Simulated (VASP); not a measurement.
## NbRu under changes of volume

One of the cells (16.462 Å³/atom); the others are scaled copies at fixed shape and fractional positions:

```
Ru Nb
1.0
     3.20509    0.00000    0.00000
     0.00000    3.20509    0.00000
     0.00000    0.00000    3.20509
Ru Nb
1 1
Cartesian
  1.6025 1.6025 1.6025
  0.0000 0.0000 0.0000
```

```yaml
Program: VASP 6.6.1
Functional: PBE
Potentials_or_basis: VASP PAW PBE potentials, release 64 (Ru_pv, Nb_sv)
Cutoff: 520 eV
k_mesh: 8 × 8 × 8
Occupations: fermi-dirac, width 0.05 eV
Spin: no spin polarisation
```

```csv
volume (Å³/atom),energy over the lowest point (meV/atom),pressure (GPa)
15.171,?,?
15.494,9.96,7.6
15.817,0.00,2.4
16.462,9.02,-6.5
16.785,26.06,-10.3
17.108,50.35,-13.7
```

Question: What does the run at 15.171 Å³/atom give?

Answer: Energy over the lowest point 30.99 meV/atom; pressure 13.4 GPa.

Worked out: A Birch-Murnaghan fit of order 3 (a polynomial in V^(-2/3)) to the other rows has its minimum at 15.98 Å³/atom with B0 = V·E''(V) = 232 GPa and B' = 4.3. It gives 31.06 meV/atom at 15.171 Å³/atom, against the run's 30.99, and -dE/dV = 13.4 GPa, against 13.4.

Energies are extrapolated to zero smearing.

Run times: 6 timed runs behind this (PBE equation of state; inputs of 2 atoms) took 7.2 to 8.4 s of wall time each (median 7.7 s), on one MPI rank of Intel Xeon 6975P-C (Granite Rapids). Launch command: `mpirun -np 1 vasp_std > vasp.out`. The hosts were shared, so the times are rough.
